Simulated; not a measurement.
Notes on PIr$_{2}$

```
P Ir
1.0
     0.00000    2.79676    2.79676
     2.79676    0.00000    2.79676
     2.79676    2.79676    0.00000
P Ir
1 2
Direct
  0.00000 0.00000 0.00000
  0.25000 0.25000 0.25000
  0.75000 0.75000 0.75000
```

Method: PBE, no spin polarisation; PAW, plane waves to 420 eV, 8×8×8 Γ-centred mesh, gaussian occupations (width 0.0256 eV), atoms fixed.

Q: Which element gives electrons and which takes them?

A: Bader charges in e: P +0.28, Ir -0.14. In the mean P gives up most and Ir takes most.

Q: What happens at the Fermi level?

A: It is a metal, with about 1.1 states/eV a cell as the mean within 0.25 eV of the Fermi level, mostly Ir d (73 %).

Q: Is it stable against the elements?

A: -0.40 eV an atom against the elements' usual phases (free molecules for gases, crystals otherwise, with no correction for O₂ or N₂), so it is bound against them; other compounds may still compete. Relaxing would lower it.

Q: Are the atoms at rest?

A: The forces vanish by the symmetry of the sites.

Q: What does the stress say?

A: The pressure is -1.1 GPa (compression positive), so with the atoms held at these fractions the cell would first shrink.

Origin: a database entry at a rescaled volume.

Run time: the run behind this (3 atoms in its input) took 22 s on one thread (processor not recorded). The program was a development build.
